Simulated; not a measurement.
# CuAgSe single point

The input, for the program (plane waves, PAW):

```yaml
crystal:
  lattice:
    - [4.115981, 0.0, 0.0]
    - [0.0, 4.080887, 0.0]
    - [0.0, 0.0, 6.326879]
  atoms:
    - { symbol: Cu, position: [0.25, 0.75, 0.105] }
    - { symbol: Cu, position: [0.75, 0.25, 0.895] }
    - { symbol: Ag, position: [0.25, 0.25, 0.449] }
    - { symbol: Ag, position: [0.75, 0.75, 0.551] }
    - { symbol: Se, position: [0.25, 0.25, 0.873] }
    - { symbol: Se, position: [0.75, 0.75, 0.127] }
  symmetry: { tolerance: 0.0003 }
kpoints:
  mp_grid: { grid: [8, 8, 6], shift: [0, 0, 0] }
  band_path:
    path:
      - [0.0, 0.0, 0.0]
      - [0.0, 0.5, 0.0]
      - [-0.5, 0.5, 0.0]
      - [-0.5, 0.0, 0.0]
      - [0.0, 0.0, 0.0]
      - [0.0, 0.0, 0.5]
      - [0.0, 0.5, 0.5]
      - [-0.5, 0.5, 0.5]
      - [-0.5, 0.0, 0.5]
      - [0.0, 0.0, 0.5]
      - [0.0, 0.5, 0.0]
    npoints: 7
magnetization:
  spin_polarized: false
scf:
  occupations: { method: gaussian, width: 0.1561 }
  lower_state_search: "off"
  max_iter: 200
hamiltonian:
  pseudopotentials: { kind: paw }
  xc: r2scan
basis:
  ecutwfc: 500
  fft_grid_basis: typed
output:
  forces: true
  stress: true
  eigenvalues: true
  bader: true
  populations: true
  elf: true
  write_potential: true
  volumetric_format: npy
  dos:
    e_range: [-12, 8]
    de: 0.05
    projected: { site_lists: { Ag: [Ag], Cu: [Cu], Se: [Se] } }
  write_density: true
checkpoint:
  read: saved_state
```

Run as

```sh
dft run input.yaml --threads 1 --pin off --max-ram 2560MiB --backend cpu --events-out ev --progress --plain --runs-dir out
```

The run starts from an earlier solution of this cell. 

Excerpt of what it printed:

```
Pseudopotentials: kind: paw
Pseudopotential: Cu, paw, valence charge 19, recommended cutoff 500 eV (meta_gga), Cu.paw
Pseudopotential: Ag, paw, valence charge 19, recommended cutoff 500 eV (meta_gga), Ag.paw
Pseudopotential: Se, paw, valence charge 16, recommended cutoff 500 eV (meta_gga), Se.paw
Functional definition: r2SCAN
  exchange = r2scan_x(k0 = k0, k1 = k1, a1 = a1)
  correlation = r2scan_c
Crystal: 6 atoms, lattice volume = 106.272 Å³
Basis set: ecut = 500 eV, 2731 PW (Γ), exchange–correlation on 128×120×192 points (64 copies of the dense FFT grid, shifted against one another)
Bands: 65, of which v1, the nominal top of the filled ones, is band 54 counted from 1 (53 counted from 0)
Symmetry: 8 space group operations
Space group: Pmmn (ITA 59), of the structure as read, at distance tolerance 1.4e-3 Å
k-points: 100 of 384
Initial density: read from a saved state, or passed on in memory by an earlier SCF of this step, an earlier step, the calling program or the single point that the run made first
Functional: x = r2scan, c = r2scan; τ floored in thin density (d = 2e-4 eV/Å³)
Free energy (F): -39423.6305 eV
Harris-Foulkes:  -39423.6305 eV  (|F-HF|=1.20e-8)
Internal energy: -39423.6138 eV  (E = F + TS)
E sigma→0 (E₀):  -39423.6222 eV
Entropy (-TS):   -0.0167 eV (-2.786 meV/atom)
Fermi energy:    13.5416 eV
--- Per-component energies (eV) ---
  E_band       = -2210.6221
  E_kinetic    = 1906.0428
  E_local      = -19882.6212  (includes V_loc(G=0)·N_el)
  E_nonlocal   = -219.0062
  E_hartree    = 9175.9903
  E_xc         = -722.9085
  E_vxc        = -989.0473  (∫ρ·V_xc dr)
  E_paw        = -15063.4009  (= ΣΔE_a)
  E_vpaw       = -1444.0667  (= ΣTr[D̂ρ^β])
  E_aug_tail   = 0.0000  (compensation charges beyond the density's cutoff)
  E_vtau       = 66.1083  (kinetic-family band-sum trace: ∫τ·v_τ [+ j·A + Jᵃ·Aᵃ] dr)
  E_ewald      = -14612.5598
  E_core_change = -5.1504  (= ΣΔE_core)
  E_smearing   = -0.0167  (= −TS)
--- Forces (eV/Å), atoms counted from 1 ---
  atom   1  Cu     0.0000     0.0000     0.5410
  atom   2  Cu     0.0000     0.0000    -0.5410
  atom   3  Ag     0.0000     0.0000    -0.0198
  atom   4  Ag     0.0000     0.0000     0.0198
  atom   5  Se     0.0000     0.0000    -2.5493
  atom   6  Se     0.0000     0.0000     2.5493
--- Stress (GPa, compression-positive) ---
       50.5873       0.0000       0.0000
        0.0000       5.0145       0.0000
        0.0000       0.0000       2.0364
  P = ⅓ Tr σ = 19.2128 GPa (192.128 kbar)
--- Löwdin populations: 6 sites ---
  site symbol       q [e]
     0     Cu     18.3884
     1     Cu     18.3884
     2     Ag     18.6557
     3     Ag     18.6557
     4     Se     16.6912
     5     Se     16.6912
  spilling = 0.0049 (of n_electrons = 108.0000)
--- Bader charges: 6 sites ---
  site symbol  charge [e]  shift [e]
     0     Cu      0.3724     0.0045
     1     Cu      0.3724     0.0045
     2     Ag      0.1884     0.0003
     3     Ag      0.1883     0.0003
     4     Se     -0.5607     0.0042
     5     Se     -0.5607     0.0042
```

Origin: a database entry at a rescaled volume. Caveats: forces this large suggest misplaced atoms in the database entry; atoms or cell far from equilibrium; wide smearing.

Cost: 75 s on 1 thread of AMD EPYC 9R45 (Zen 5) (shared host), peak memory 1.1 GiB (start from a saved density).
